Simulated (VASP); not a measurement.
# TiSi (Cmmm) in VASP: further runs

The runs below take TiSi through single point, with PBE.

All numbers are computed with VASP 6.6.1; they aren't measurements. Logs are shortened: lines on timing, memory, paths and dates and some standing lists are left out, and cuts for length are marked.

### Step 1. The crystal as given

Symmetry: Cmmm, No. 65, orthorhombic system. The conventional cell has a = 3.632 Å, b = 4.235 Å, c = 3.804 Å, α = 90.00°, β = 90.00°, γ = 90.00°. Ti (site symmetry mmm) has 8 Si at 2.63 to 2.85 Å and 4 Ti at 2.79 Å as nearest neighbours. Around Si (site symmetry mmm) lie 8 Ti at 2.63 to 2.85 Å and 4 Si at 2.79 Å.

The cell comes from a database or a generator and needn't be the stable form of this composition.

### Step 2. Single point, PBE

File INCAR:

```
ADDGRID = F ; ALGO = Normal
EDIFF = 1E-6 ; ENCUT = 520
GGA = PE ; ISIF = 2
ISMEAR = -1 ; LASPH = T
LCHARG = F ; LREAL = F
LWAVE = F ; NELM = 100
PREC = Normal ; SIGMA = 0.15
```

File KPOINTS:

```
k-points
0
Gamma
  17 17 13
```

File POSCAR:

```
TiSi
1.0
    1.8161780000     -2.1176240000      0.0000000000
    1.8161780000      2.1176240000      0.0000000000
    0.0000000000      0.0000000000      3.8039340000
Ti Si
1 1
Direct
    0.5000000000      0.5000000000      0.0000000000
    0.0000000000      0.0000000000      0.5000000000
```

Potentials or basis: VASP PAW PBE potentials, release 64 (Ti_sv, Si).

Run with:

```bash
$ cat potpaw_PBE.64/Ti_sv/POTCAR potpaw_PBE.64/Si/POTCAR > POTCAR
$ mpirun -np 1 vasp_std > vasp.out
```

OUTCAR:

```text
EDIFF = 1E-6
   ENCUT = 520
   GGA = PE
   ISIF = 2
   ISMEAR = -1
   LASPH = T
   LREAL = F
   NELM = 100
   PREC = Normal

 Found    567 irreducible k-points:

 Following reciprocal coordinates:
            Coordinates               Weight
  0.000000  0.000000  0.000000      1.000000
  0.058824 -0.000000  0.000000      4.000000
  0.117647 -0.000000  0.000000      4.000000
  0.176471 -0.000000  0.000000      4.000000
  0.235294 -0.000000  0.000000      4.000000
  0.294118  0.000000  0.000000      4.000000
   k-points           NKPTS =    567   k-points in BZ     NKDIM =    567   number of bands    NBANDS=     12
   number of dos      NEDOS =    301   number of ions     NIONS =      2
   total plane-waves  NPLWV =   6144
   dimension x,y,z NGX =    16 NGY =   16 NGZ =   24
   dimension x,y,z NGXF=    32 NGYF=   32 NGZF=   48
   ions per type =               1   1
   NGX,Y,Z   is equivalent  to a cutoff of   9.53,  9.53, 10.49 a.u.
   NGXF,Y,Z  is equivalent  to a cutoff of  19.07, 19.07, 20.98 a.u.
 SYSTEM =  unknown system
   PREC   = normal    normal or accurate (medium, high low for compatibility)
   ISTART =      0    job   : 0-new  1-cont  2-samecut
   ICHARG =      2    charge: 1-file 2-atom 10-const
   ISPIN  =      1    spin polarized calculation?
   LNONCOLLINEAR =      F non collinear calculations
   LSORBIT =      F    spin-orbit coupling
   LASPH  =      T    aspherical Exc in radial PAW
   ENCUT  =  520.0 eV  38.22 Ry    6.18 a.u.   5.19  5.19  7.07*2*pi/ulx,y,z
   NELM   =    100;   NELMIN=  2; NELMDL= -5     # of ELM steps
   EDIFF  = 0.1E-05   stopping-criterion for ELM
   LREAL  =      F    real-space projection
[... 7 lines left out ...]
   TEBEG  =    0.0;   TEEND  =   0.0 temperature during run
   PSTRESS=    0.0 pullay stress
   NELECT =      16.0000    total number of electrons
   NUPDOWN=      -1.0000    fix difference up-down
   EMIN   =  10.00;   EMAX   =-10.00  energy-range for DOS
   EFERMI =   0.00;   METHOD = LEGACY
   ISMEAR =    -1;   SIGMA  =   0.15  broadening in eV -4-tet -1-fermi 0-gaus
   EFERMI_NEDOS =   21; number of points for ismear=-14 and -15
   IALGO  =     38    algorithm
   IMIX   =      4    mixing-type and parameters
     AMIX     =   0.40;   BMIX     =  1.00
     AMIX_MAG =   1.60;   BMIX_MAG =  1.00
  volume/ion in A,a.u.               =      14.63        98.73
  Fermi-wavevector in a.u.,A,eV,Ry     =   1.338725  2.529824 24.384157  1.792185
  Thomas-Fermi vector in A             =   2.467173
   LORBIT       =      0    0 simple, 1 ext, 2 COOP (PROOUT), +10 PAW based schemes
   GGA     = PE    functional components
[... 5 lines left out ...]
 non-spin polarized calculation
  energy-cutoff  :      520.00
  volume of cell :       29.26
 maximum number of plane-waves:       808
   NGX = 11   NGY = 11   NGZ = 15

 number of electron      16.0000011 magnetization

 Free energy of the ion-electron system (eV)
  ---------------------------------------------------
  ext. energy  EPLUGINS =         0.00000000
  ---------------------------------------------------
  free energy    TOTEN  =       -14.36378261 eV

  energy without entropy =      -14.26931337  energy(sigma->0) =      -14.31654799

 E-fermi :  10.1218     XC(G=0): -11.7311

 val. band max:       10.1191003457   @ k =  -0.4706   0.2941   0.3077
 cond. band min:      10.1223811131   @ k =  -0.2941   0.1765   0.2308
 fundamental gap:      0.0032807674
 Fermi energy:        10.1217648280

 k-point     1 :       0.0000    0.0000    0.0000
  band No.  band energies     occupation
      1     -46.5811      2.00000
      2     -22.9860      2.00000
      3     -22.5783      2.00000
      4     -22.4717      2.00000
      5      -1.6019      2.00000
      6       7.7266      2.00000
      7       8.4467      1.99997
      8       8.9945      1.99891
      9      11.7843      0.00003
     10      12.4605      0.00000
     11      13.0304      0.00000
     12      15.2883      0.00000

 k-point     2 :       0.0588   -0.0000    0.0000
  band No.  band energies     occupation
      1     -46.5787      2.00000
      2     -22.9836      2.00000
      3     -22.5875      2.00000
      4     -22.4805      2.00000
      5      -1.5322      2.00000
      6       7.7826      2.00000
      7       8.3976      1.99998
      8       8.9959      1.99890
      9      11.8502      0.00002
     10      12.4721      0.00000
     11      12.9432      0.00000
     12      14.8780      0.00000

 k-point     3 :       0.1176   -0.0000    0.0000
  band No.  band energies     occupation
      1     -46.5721      2.00000
      2     -22.9768      2.00000
      3     -22.6234      2.00000
      4     -22.4958      2.00000
      5      -1.3247      2.00000
      6       7.9354      2.00000
      7       8.2630      1.99999
      8       8.9637      1.99911
      9      12.0222      0.00001
     10      12.5243      0.00000
     11      12.7258      0.00000
     12      13.8560      0.00000

 k-point     4 :       0.1765   -0.0000    0.0000
  band No.  band energies     occupation
      1     -46.5619      2.00000
      2     -22.9664      2.00000
      3     -22.6936      2.00000
      4     -22.5025      2.00000
      5      -0.9829      2.00000
      6       8.0729      2.00000
      7       8.1156      2.00000
      8       8.7989      1.99970
      9      12.2060      0.00000
     10      12.4733      0.00000
     11      12.6925      0.00000
     12      12.9370      0.00000

 k-point     5 :       0.2353   -0.0000    0.0000
  band No.  band energies     occupation
      1     -46.5496      2.00000
      2     -22.9538      2.00000
      3     -22.7862      2.00000
      4     -22.5016      2.00000
      5      -0.5126      2.00000
      6       7.8602      2.00000
      7       7.9219      2.00000
      8       8.6817      1.99986
      9      12.2313      0.00000
     10      12.3086      0.00000
     11      12.5146      0.00000
     12      13.0507      0.00000

 k-point     6 :       0.2941    0.0000    0.0000
  band No.  band energies     occupation
      1     -46.5369      2.00000
      2     -22.9408      2.00000
      3     -22.8840      2.00000
      4     -22.4975      2.00000
      5       0.0785      2.00000
      6       7.0650      2.00000
      7       7.6543      2.00000
      8       8.8743      1.99951
      9      11.9829      0.00001
     10      12.3644      0.00000
     11      12.6735      0.00000
     12      13.5469      0.00000

 [... further k-points ...]
[... 5 lines left out ...]
  --------------------------------------------------------------------------------------
  -------------------------------------------------------------------------------------
  Total        0.0622133     -0.0145212      0.0541585      0.0000000      0.0000000      0.0000000
  in kB        3.4066181     -0.7951376      2.9655609      0.0000000      0.0000000      0.0000000
  external PRESSURE =       1.8590138 kB  Pullay stress =       0.0000000 kB

 VOLUME and BASIS-vectors are now :
 -----------------------------------------------------------------------------
  energy-cutoff  :      520.00
  volume of cell :       29.26
      direct lattice vectors                 reciprocal lattice vectors
     1.816178000 -2.117624000  0.000000000     0.275303412 -0.236113682  0.000000000
     1.816178000  2.117624000  0.000000000     0.275303412  0.236113682  0.000000000
     0.000000000  0.000000000  3.803934000     0.000000000  0.000000000  0.262885739

 POSITION                                       TOTAL-FORCE (eV/Angst)
 -----------------------------------------------------------------------------------
      1.81618      0.00000      0.00000         0.000000      0.000000      0.000000
      0.00000      0.00000      1.90197         0.000000      0.000000      0.000000
 -----------------------------------------------------------------------------------
    total drift:                                0.000000     -0.000000     -0.000000

  FREE ENERGIE OF THE ION-ELECTRON SYSTEM (eV)
  ---------------------------------------------------
  free  energy   TOTEN  =       -14.3637826117 eV

  energy  without entropy=      -14.2693133714  energy(sigma->0) =      -14.31654799
```

It took 29 s on 1 thread of Intel Xeon 6975P-C (Granite Rapids), shared host; peak memory 0.3 GiB.

These settings aren't checked as converged: the numbers below hold their error.

Results:

```yaml
Free_energy: -14.3638 eV
Pressure: 0.2 GPa
Band_gap_on_the_k_mesh: none (metal or under the smearing width)
```

### Step 3. Single point, PBE

INCAR is that of step 2.

KPOINTS is that of step 2.

File POSCAR:

```
TiSi
1.0
    1.8161780000     -2.1176240000      0.0000000000
    1.8161780000      2.1176240000      0.0000000000
    0.0000000000      0.0000000000      3.8039340000
Ti Si
1 1
Direct
    0.4834930000      0.4984350000      0.0139910000
   -0.0019200000      0.0131110000      0.5008130000
```

Potentials or basis: VASP PAW PBE potentials, release 64 (Ti_sv, Si).

Run with:

```bash
$ cat potpaw_PBE.64/Ti_sv/POTCAR potpaw_PBE.64/Si/POTCAR > POTCAR
$ mpirun -np 1 vasp_std > vasp.out
```

OUTCAR:

```text
EDIFF = 1E-6
   ENCUT = 520
   GGA = PE
   ISIF = 2
   ISMEAR = -1
   LASPH = T
   LREAL = F
   NELM = 100
   PREC = Normal

 Found   1879 irreducible k-points:

 Following reciprocal coordinates:
            Coordinates               Weight
  0.000000  0.000000  0.000000      1.000000
  0.058824 -0.000000  0.000000      2.000000
 -0.000000  0.058824  0.000000      2.000000
  0.117647 -0.000000  0.000000      2.000000
 -0.000000  0.117647  0.000000      2.000000
  0.176471 -0.000000  0.000000      2.000000
   k-points           NKPTS =   1879   k-points in BZ     NKDIM =   1879   number of bands    NBANDS=     12
   number of dos      NEDOS =    301   number of ions     NIONS =      2
   total plane-waves  NPLWV =   6144
   dimension x,y,z NGX =    16 NGY =   16 NGZ =   24
   dimension x,y,z NGXF=    32 NGYF=   32 NGZF=   48
   ions per type =               1   1
   NGX,Y,Z   is equivalent  to a cutoff of   9.53,  9.53, 10.49 a.u.
   NGXF,Y,Z  is equivalent  to a cutoff of  19.07, 19.07, 20.98 a.u.
 SYSTEM =  unknown system
   PREC   = normal    normal or accurate (medium, high low for compatibility)
   ISTART =      0    job   : 0-new  1-cont  2-samecut
   ICHARG =      2    charge: 1-file 2-atom 10-const
   ISPIN  =      1    spin polarized calculation?
   LNONCOLLINEAR =      F non collinear calculations
   LSORBIT =      F    spin-orbit coupling
   LASPH  =      T    aspherical Exc in radial PAW
   ENCUT  =  520.0 eV  38.22 Ry    6.18 a.u.   5.19  5.19  7.07*2*pi/ulx,y,z
   NELM   =    100;   NELMIN=  2; NELMDL= -5     # of ELM steps
   EDIFF  = 0.1E-05   stopping-criterion for ELM
   LREAL  =      F    real-space projection
[... 7 lines left out ...]
   TEBEG  =    0.0;   TEEND  =   0.0 temperature during run
   PSTRESS=    0.0 pullay stress
   NELECT =      16.0000    total number of electrons
   NUPDOWN=      -1.0000    fix difference up-down
   EMIN   =  10.00;   EMAX   =-10.00  energy-range for DOS
   EFERMI =   0.00;   METHOD = LEGACY
   ISMEAR =    -1;   SIGMA  =   0.15  broadening in eV -4-tet -1-fermi 0-gaus
   EFERMI_NEDOS =   21; number of points for ismear=-14 and -15
   IALGO  =     38    algorithm
   IMIX   =      4    mixing-type and parameters
     AMIX     =   0.40;   BMIX     =  1.00
     AMIX_MAG =   1.60;   BMIX_MAG =  1.00
  volume/ion in A,a.u.               =      14.63        98.73
  Fermi-wavevector in a.u.,A,eV,Ry     =   1.338725  2.529824 24.384157  1.792185
  Thomas-Fermi vector in A             =   2.467173
   LORBIT       =      0    0 simple, 1 ext, 2 COOP (PROOUT), +10 PAW based schemes
   GGA     = PE    functional components
[... 5 lines left out ...]
 non-spin polarized calculation
  energy-cutoff  :      520.00
  volume of cell :       29.26
 maximum number of plane-waves:       808
   NGX = 11   NGY = 11   NGZ = 15

 number of electron      16.0000000 magnetization

 Free energy of the ion-electron system (eV)
  ---------------------------------------------------
  ext. energy  EPLUGINS =         0.00000000
  ---------------------------------------------------
  free energy    TOTEN  =       -14.34468438 eV

  energy without entropy =      -14.25077672  energy(sigma->0) =      -14.29773055

 E-fermi :  10.1196     XC(G=0): -11.7293

 val. band max:       10.1159335544   @ k =   0.2941  -0.4706  -0.3077
 cond. band min:      10.1199753903   @ k =   0.2941   0.4118  -0.0769
 fundamental gap:      0.0040418359
 Fermi energy:        10.1195638879

 k-point     1 :       0.0000    0.0000    0.0000
  band No.  band energies     occupation
      1     -46.5806      2.00000
      2     -22.9858      2.00000
      3     -22.5789      2.00000
      4     -22.4720      2.00000
      5      -1.6008      2.00000
      6       7.6921      2.00000
      7       8.4802      1.99996
      8       8.9883      1.99894
      9      11.7765      0.00003
     10      12.4574      0.00000
     11      13.0268      0.00000
     12      15.2937      0.00000

 k-point     2 :       0.0588   -0.0000    0.0000
  band No.  band energies     occupation
      1     -46.5783      2.00000
      2     -22.9834      2.00000
      3     -22.5880      2.00000
      4     -22.4808      2.00000
      5      -1.5312      2.00000
      6       7.7451      2.00000
      7       8.4337      1.99997
      8       8.9896      1.99893
      9      11.8415      0.00002
     10      12.4690      0.00000
     11      12.9399      0.00000
     12      14.8862      0.00000

 k-point     3 :      -0.0000    0.0588    0.0000
  band No.  band energies     occupation
      1     -46.5783      2.00000
      2     -22.9834      2.00000
      3     -22.5880      2.00000
      4     -22.4808      2.00000
      5      -1.5312      2.00000
      6       7.7451      2.00000
      7       8.4337      1.99997
      8       8.9896      1.99893
      9      11.8415      0.00002
     10      12.4690      0.00000
     11      12.9399      0.00000
     12      14.8863      0.00000

 k-point     4 :       0.1176   -0.0000    0.0000
  band No.  band energies     occupation
      1     -46.5716      2.00000
      2     -22.9766      2.00000
      3     -22.6240      2.00000
      4     -22.4961      2.00000
      5      -1.3237      2.00000
      6       7.8820      2.00000
      7       8.3140      1.99999
      8       8.9574      1.99914
      9      12.0098      0.00001
     10      12.5196      0.00000
     11      12.7234      0.00000
     12      13.8722      0.00000

 k-point     5 :      -0.0000    0.1176    0.0000
  band No.  band energies     occupation
      1     -46.5716      2.00000
      2     -22.9766      2.00000
      3     -22.6240      2.00000
      4     -22.4961      2.00000
      5      -1.3237      2.00000
      6       7.8820      2.00000
      7       8.3140      1.99999
      8       8.9573      1.99914
      9      12.0098      0.00001
     10      12.5195      0.00000
     11      12.7234      0.00000
     12      13.8722      0.00000

 k-point     6 :       0.1765   -0.0000    0.0000
  band No.  band energies     occupation
      1     -46.5615      2.00000
      2     -22.9662      2.00000
      3     -22.6942      2.00000
      4     -22.5029      2.00000
      5      -0.9820      2.00000
      6       7.9683      2.00000
      7       8.2175      1.99999
      8       8.7922      1.99971
      9      12.1880      0.00000
     10      12.4716      0.00000
     11      12.6501      0.00000
     12      12.9974      0.00000

 [... further k-points ...]
[... 5 lines left out ...]
  --------------------------------------------------------------------------------------
  -------------------------------------------------------------------------------------
  Total        0.1300633      0.0023980      0.1417825     -0.0007334     -0.0001240     -0.0767111
  in kB        7.1218852      0.1313060      7.7635993     -0.0401582     -0.0067878     -4.2004755
  external PRESSURE =       5.0055968 kB  Pullay stress =       0.0000000 kB

 VOLUME and BASIS-vectors are now :
 -----------------------------------------------------------------------------
  energy-cutoff  :      520.00
  volume of cell :       29.26
      direct lattice vectors                 reciprocal lattice vectors
     1.816178000 -2.117624000  0.000000000     0.275303412 -0.236113682  0.000000000
     1.816178000  2.117624000  0.000000000     0.275303412  0.236113682  0.000000000
     0.000000000  0.000000000  3.803934000     0.000000000  0.000000000  0.262885739

 POSITION                                       TOTAL-FORCE (eV/Angst)
 -----------------------------------------------------------------------------------
      1.78336      0.03164      0.05322         0.331625      0.000203     -0.414611
      1.83650     -2.08579      1.90506        -0.331625     -0.000203      0.414611
 -----------------------------------------------------------------------------------
    total drift:                               -0.000003      0.000038      0.000127

  FREE ENERGIE OF THE ION-ELECTRON SYSTEM (eV)
  ---------------------------------------------------
  free  energy   TOTEN  =       -14.3446843778 eV

  energy  without entropy=      -14.2507767239  energy(sigma->0) =      -14.29773055
```

OSZICAR:

```text
N       E                     dE             d eps       ncg     rms          rms(c)
DAV:   1     0.111423705485E+03    0.11142E+03   -0.86007E+03 45100   0.149E+03
DAV:   2    -0.503819965536E+01   -0.11646E+03   -0.11263E+03 45732   0.358E+02
DAV:   3    -0.154063269456E+02   -0.10368E+02   -0.10070E+02 84028   0.915E+01
DAV:   4    -0.159015328807E+02   -0.49521E+00   -0.49283E+00 55420   0.172E+01
DAV:   5    -0.159212153575E+02   -0.19682E-01   -0.19677E-01 67440   0.321E+00    0.113E+01
DAV:   6    -0.145344202203E+02    0.13868E+01   -0.10122E+01 56780   0.379E+01    0.394E+00
DAV:   7    -0.143571011852E+02    0.17732E+00   -0.12049E+00 53984   0.128E+01    0.275E+00
DAV:   8    -0.143466768823E+02    0.10424E-01   -0.16656E-01 50448   0.465E+00    0.684E-01
DAV:   9    -0.143440087493E+02    0.26681E-02   -0.20487E-02 52512   0.193E+00    0.309E-01
DAV:  10    -0.143446979137E+02   -0.68916E-03   -0.19106E-03 60664   0.487E-01    0.631E-02
DAV:  11    -0.143446853787E+02    0.12535E-04   -0.23212E-04 53016   0.135E-01    0.575E-02
DAV:  12    -0.143446852559E+02    0.12272E-06   -0.24995E-05 55632   0.551E-02    0.153E-02
DAV:  13    -0.143446843778E+02    0.87811E-06   -0.15914E-06 42408   0.164E-02
   1 F= -.14344684E+02 E0= -.14297731E+02  d E =-.939077E-01
```

Run time: 90 s. Hardware: 1 thread of Intel Xeon 6975P-C (Granite Rapids), shared host; peak memory 0.76 GiB.

These settings aren't checked as converged: the numbers below hold their error.

Results:

| Quantity | Value |
| --- | --- |
| Free energy | -14.3447 eV |
| Pressure | 0.5 GPa |
| Largest force | 0.531 eV/Å |
| Band gap on the k mesh | none (metal or under the smearing width) |

### Step 4. Single point, PBE

File INCAR:

```
ADDGRID = F ; ALGO = Normal
EDIFF = 1E-6 ; ENCUT = 520
GGA = PE ; ISIF = 2
ISMEAR = -1 ; LASPH = T
LCHARG = F ; LREAL = Auto
LWAVE = F ; NELM = 100
PREC = Accurate ; SIGMA = 0.15
```

KPOINTS is that of step 3.

File POSCAR:

```
TiSi
1.0
    1.8161780000     -2.1176240000      0.0000000000
    1.8161780000      2.1176240000      0.0000000000
    0.0000000000      0.0000000000      3.8039340000
Ti Si
1 1
Direct
    0.5000000000      0.5000000000      0.0000000000
    0.0000000000      0.0000000000      0.5000000000
```

Run with:

```bash
$ cat potpaw_PBE.64/Ti_sv/POTCAR potpaw_PBE.64/Si/POTCAR > POTCAR
$ mpirun -np 1 vasp_std > vasp.out
```

Wall time 94 s (1 thread of Intel Xeon 6975P-C (Granite Rapids), shared host); peak memory 0.25 GiB.

These settings aren't checked as converged: the numbers below hold their error.

Results:

```
Free energy            : -14.3644 eV
Pressure               : 0.2 GPa
Band gap on the k mesh : none (metal or under the smearing width)
```
